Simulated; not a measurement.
Structure: a 16-atom cell of CaMgAsO₄F (C2/c) from a materials database, at its r2SCAN minimum. It is monoclinic, C2/c (No. 15); conventional cell a = 6.698 Å, b = 8.944 Å, c = 7.065 Å, β = 113.4°, 12.14 Å³ an atom. Ca has 1 F at 2.24 Å and 6 O at 2.42–2.63 Å; Mg has 2 F at 1.91 Å and 4 O at 2.07–2.12 Å; As has 4 O at 1.69 Å; O has 1 As at 1.69 Å and 1 Mg at 2.07 Å and 1 Ca at 2.45 Å; O has 1 As at 1.69 Å and 1 Mg at 2.12 Å and 2 Ca at 2.42–2.63 Å; F has 2 Mg at 1.91 Å and 1 Ca at 2.24 Å.

The questions ask for values computed with a plane-wave code on this geometry. No magnetic order and no zero-point or thermal motion.

(1) Is there a gap with PBE, and of what kind?

(2) How does the gap change from PBE to PBE+SOC (6×6×4)?

(3) Estimate the gap with r2SCAN on 6×6×4.

(4) Estimate the gap with HSE06 on 4×4×2.

(5) Estimate the gap with PBE0 on 4×4×2.

## Answers

(1) PBE gives a direct gap of 4.44 eV at Γ.

(2) With PBE+SOC the gap is 4.44 eV and direct, at Γ. The gap differs by 0.00 eV from PBE's.

(3) With r2SCAN the gap is 5.11 eV and direct, at Γ. The gap differs by +0.67 eV from PBE's.

(4) With HSE06 the gap is 6.32 eV and direct, at Γ. The gap differs by +1.88 eV from PBE's.

(5) The PBE0 gap is direct at Γ: 7.07 eV. The gap differs by +2.63 eV from PBE's.

Only the levels marked +SOC include spin-orbit coupling.

The meshes of the hybrids are coarse, so their gaps aren't converged to the digits shown.

Run times: 7 timed runs behind this (inputs of 16 atoms) took 31 s to 2.4 min of wall time each (median 42 s), on one NVIDIA H100 GPU, with 2 threads of AMD EPYC 7R13 (Zen 3). Of these: PBE relaxation, 31 s; PBE band structure, 36 s; r2SCAN single point, 42 s; r2SCAN relaxation, 52 s; PBE0 single point, 1.9 min; HSE06 single point, 2.4 min. This isn't a like-for-like benchmark. The hosts were shared, and the program was a development build.
